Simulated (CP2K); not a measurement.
# NaI under changes of volume

One of the cells (33.899 Å³/atom); the others are scaled copies at fixed shape and fractional positions:

```
I Na
1.0
     4.57696    0.00000    0.00000
     2.28848    3.96376    0.00000
     2.28848    1.32125    3.73707
I Na
1 1
Direct
  0.50000 0.50000 0.50000
  0.00000 0.00000 0.00000
```

```yaml
Program: CP2K 2026.2
Functional: LDA
Potentials_or_basis: GTH_POTENTIALS I GTH-PADE-q7, Na GTH-PADE-q9; TZVP-MOLOPT-PBE-GTH basis
Density_cutoff: 18368 eV
k_mesh: 7 × 7 × 7
Occupations: fermi-dirac, width 0.0259 eV
Spin: no spin polarisation
```

| volume (Å³/atom) | energy over the lowest point (meV/atom) | pressure (GPa) | gap on the mesh (eV) |
| --- | --- | --- | --- |
| 31.865 | 0.00 | -0.4 | 3.57 |
| 32.543 | 2.49 | -0.8 | 3.50 |
| 33.221 | 6.52 | -1.1 | 3.45 |
| 33.899 | ? | ? | ? |
| 34.577 | 18.08 | -1.6 | 3.34 |
| 35.255 | 25.42 | -1.8 | 3.29 |
| 35.933 | 33.64 | -2.0 | 3.24 |

Q: What does the run at 33.899 Å³/atom give?

A: Energy over the lowest point 11.74 meV/atom; pressure -1.4 GPa; gap on the mesh 3.39 eV.

Worked out: A Birch-Murnaghan fit of order 3 (a polynomial in V^(-2/3)) to the other rows has its minimum at 31.18 Å³/atom, just outside them, with B0 = V·E''(V) = 20 GPa and B' = 4.8. It gives 11.73 meV/atom at 33.899 Å³/atom, against the run's 11.74, and -dE/dV = -1.4 GPa, against -1.4. A straight line through the other rows of the gap, of slope -2.71 eV per unit of ln V (its deformation potential), gives 3.40 eV, against the run's 3.39.

Energies are extrapolated to zero smearing.

Caveats: spin-orbit coupling is left out, which moves the levels of the heavy elements; the basis of atomic orbitals isn't converged, which shifts pressures, moduli and gaps.

Time and hardware: 7 timed runs behind this (LDA single point; inputs of 2 atoms) needed 9.3 to 12 s of wall time each (median 11 s), on 2 threads of Arm Neoverse V2. Launch command: `OMP_NUM_THREADS=2 cp2k.psmp -i nai_eos.inp -o nai_eos.out`. The hosts were shared with other jobs.
